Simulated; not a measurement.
# HfS: strain energy, fitted

HfS, P-6m2, a = 3.398 Å, c = 3.452 Å. The structure is a Materials Project entry; whether it is the stable form wasn't checked. The program: PBE, PAW, 420 eV, Γ-centred 15×15×12 mesh on 2 atoms, Gaussian smearing 0.10 eV; no spin polarisation. Series: biaxial strain in the a-b plane, c and atoms relaxed; x is the strain in per cent. y is the free energy over the unstrained cell, V0 = 17.259 Å³/atom.

| x (%) | y (meV/atom) |
| --- | --- |
| -3.0 | 25.01 |
| -2.0 | 10.78 |
| -1.0 | ? |
| 0.0 | 0.00 |
| 1.0 | 2.59 |
| 2.0 | 10.28 |
| 3.0 | 22.83 |

Fit y = c2 x² + c3 x³ to the other rows, turn c2 into a modulus, and predict the missing energy.

Least squares on the rows shown. y = 2.6535 x² − 0.039649 x³. In eV per unit strain² c2 is 26.54; M is the biaxial modulus (E = M V0 ε²): 26.54 × 160.2 / (17.259) = 246 GPa. At x = -1.0 the fit asked for gives 2.69 meV/atom. The run gave 2.62 meV/atom, so the fit is 0.07 meV/atom too high, within the rms miss on the fitted rows (0.07 meV/atom).

Spin–orbit coupling is left out, which can shift energies with elements as heavy as these.

Wall time of the runs with 2 atoms in the input, where recorded: PBE single point, 16 s; PBE cell relaxation (6 runs), 57 to 67 s each. They ran on one thread (processor not recorded). The times give a sense of scale, and aren't a controlled comparison. The program was a development build.
